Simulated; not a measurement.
## A sublattice moved along a line in HfSeS

Computed with DFT PBEsol, scalar-relativistic, plane waves, PAW. The runs took a 420 eV cutoff, a Γ-centred 9×9×6 mesh and Gaussian smearing (0.05 eV). Spin–orbit coupling is left out, which matters for the heavy elements here. No spin polarisation. Energies are free energies at this smearing, counted from the undisturbed cell; pressure is positive in compression.

Reference structure (as given, not relaxed at this level; it stands at -1.4 GPa, and it needn't be the usual structure):

```
CELL_PARAMETERS angstrom
3.70204 0.00000 0.00000
-1.85102 3.20606 0.00000
0.00000 0.00000 6.28316
ATOMIC_POSITIONS crystal
Hf 0.66667 0.33333 0.98812
Se 0.00000 0.00000 0.24248
S 0.33333 0.66667 0.76939
```

Every Hf atom is moved by x along the Cartesian unit vector (0.000, -0.841, -0.541); the cell and all other atoms stay fixed.

```
  x (Å)  ΔE (meV/cell) force along x on the moved atoms (eV/Å) gap on the mesh (eV)
-0.3000          386.3                                     3.12                  1.05
-0.2250          198.2                                     1.96                  1.03
-0.1500           83.8                                     1.14                  0.99
-0.0750           21.8                                     0.54                  0.81
 0.0000            0.0                                     0.04                  0.72
 0.0750           16.7                                    -0.51                  0.62
 0.1500           81.1                                    -1.25                  0.54
 0.2250          211.5                                    -2.29                  0.46
 0.3000          433.4                                    -3.70                  0.38
```

Run times: 9 of the runs behind this (PBEsol single point; inputs of 3 atoms) needed 4.7 to 11 s of wall time each (median 10 s), on one thread (processor not recorded). The program was a development build.
